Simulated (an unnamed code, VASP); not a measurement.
# HgS: VASP and the unnamed code over several settings

```xyz
2
Lattice="0.0000 2.8092 2.8092 2.8092 0.0000 2.8092 2.8092 2.8092 0.0000" Properties=species:S:1:pos:R:3 pbc="T T T"
Hg    0.0000    0.0000    0.0000
S     2.8092    2.8092    2.8092
```

Change from the starting cell: volume scaled by 1.02.

Single points on this cell with VASP 6.6.1 and the unnamed code. Each row is one pair of runs. Alike in all rows: spin: off; k mesh: 8 × 8 × 8; smearing: fermi-dirac, width 0.05 eV; VASP's potentials, cutoff: VASP PAW PBE potentials, release 64 (Hg, S), 520 eV.

| level | unnamed code's potentials, cutoff | gap on the k mesh at the Fermi level (eV), VASP | gap on the k mesh at the Fermi level (eV), the unnamed code | pressure (GPa), VASP | pressure (GPa), the unnamed code |
| --- | --- | --- | --- | --- | --- |
| PBE | JTH PAW, 870 eV | none | none | -1.5 | -1.7 |
| PBE | unnamed-code PAW, 420 eV | none | none | -1.5 | -1.8 |
| PBE | PseudoDojo standard (PBE files), 898 eV | none | none | -1.5 | -1.9 |
| PBEsol | unnamed-code PAW, 420 eV | none | none | -5.6 | -6.0 |

Pressure (GPa): the two programs differ by at most 0.38.

A gap of «none» marks a metal or a gap that the smearing closes.

Caveats: the PAW data sets were made with another functional, which shifts forces and pressure a little (VASP); the PAW data sets come from PBE, with cores solved anew for the run's functional, which leaves a small shift of forces and pressure (unnamed code).

Wall times: PBE single point in the unnamed code (3 runs), 0.9 to 2.1 s each on 1 to 2 threads; PBEsol single point in the unnamed code, 1.6 s on one thread. They ran on various Arm Neoverse and Intel Xeon processors. Each time covers all that its run computed. The hosts were shared, so the times are rough. The unnamed code was a development build.
